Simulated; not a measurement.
## CaSn, one cell by several methods

```xyz
4
Lattice="2.4138 -5.7537 0.0000 2.4138 5.7537 0.0000 0.0000 0.0000 4.3832" Properties=species:S:1:pos:R:3 pbc="T T T"
Ca    2.4138    4.2196    3.2874
Ca    2.4138   -4.2196    1.0958
Sn    2.4138    0.9706    3.2874
Sn    2.4138   -0.9706    1.0958
```

Atom numbers follow the list: Ca1, Ca2, Sn3, Sn4.

The cell is the one relaxed in the Materials Project (mp-2450), not relaxed further here; entries there can be hypothetical.

Spin–orbit coupling is left out, though it moves levels of the heavy atoms by tenths of an eV or more.

All numbers are computed: DFT, PBEsol, PAW with the program's default frozen-core files, scalar-relativistic; DFT, PBEsol, all-electron LAPW, scalar-relativistic.

For PAW: a Γ-centred 8×8×8 k mesh, Fermi–Dirac smearing of 0.05 eV, cutoff 420 eV, no spin polarisation; the PAW files were made with PBE, and the program remakes their frozen cores for this functional. LAPW targets a basis error of 0.5 meV/atom. The runs share mesh, smearing and spin set-up. Plane-wave (PAW) pressures include the program's estimate of the Pulay term.

Stress and pressure are positive in compression.

Levels count from the Fermi level.

PAW results:

```
                       quantity     PAW
                 pressure (GPa)   -1.36
                stress xx (GPa)   -1.67
                stress yy (GPa)   -1.01
                stress zz (GPa)   -1.41
         force on Sn3, y (eV/Å)   0.039
 highest filled level at T (eV)  -0.730
   lowest empty level at T (eV)   0.954
highest filled level at C0 (eV)  -1.232
  lowest empty level at C0 (eV)   0.903
 highest filled level at Γ (eV)  -1.125
   lowest empty level at Γ (eV)   0.140
```

(1) What does LAPW (all electrons) give for the same quantities?

Results:

(1) 
```csv
quantity,LAPW
pressure (GPa),-1.37
stress xx (GPa),-1.68
stress yy (GPa),-1.01
stress zz (GPa),-1.41
"force on Sn3, y (eV/Å)",0.039
highest filled level at T (eV),-0.731
lowest empty level at T (eV),0.954
highest filled level at C0 (eV),-1.231
lowest empty level at C0 (eV),0.903
highest filled level at Γ (eV),-1.123
lowest empty level at Γ (eV),0.140
```

Time and hardware: of two timed runs behind this (inputs of 4 atoms), the shorter needed 67 s of wall time and the longer 2.7 min, on one thread (processor not recorded). The program was a development build.
